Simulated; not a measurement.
## Sb: the effect of functional

The system is Sb.

```xyz
1
Lattice="-1.5660 1.5660 2.6937 1.5660 -1.5660 2.6937 1.5660 1.5660 -2.6937" Properties=species:S:1:pos:R:3 pbc="T T T"
Sb    0.0000    0.0000    0.0000
```

This isn't the form of Sb at room conditions, which is rhombohedral.

The cell isn't the ideal one: volume scaled by 0.98.

Alike in all runs:

```yaml
Program: an electronic-structure code
Task: single point
Potentials_or_basis: all-electron LAPW, scalar-relativistic
Cutoff: 189 eV (chosen from the basis error)
Basis_error_allowed: 0.001 eV/atom
k_mesh: 12 × 12 × 12
Occupations: fermi-dirac, width 0.05 eV
Spin: no spin polarisation
```

```tsv
functional	pressure (GPa)
LDA	-1.1
PBEsol	0.1
r2SCAN	?
```

Question: What does the run with functional r2SCAN give?

Answer: Pressure 2.6 GPa.

Runs at the PBE level aren't shown here.

Wall-clock times: PBEsol single point, 10 s; LDA single point, 10 s; r2SCAN single point, 14 s. They ran on one thread of Intel Xeon Platinum 8488C (Sapphire Rapids). This isn't a like-for-like benchmark. The hosts were shared with other jobs. The program was a development build.
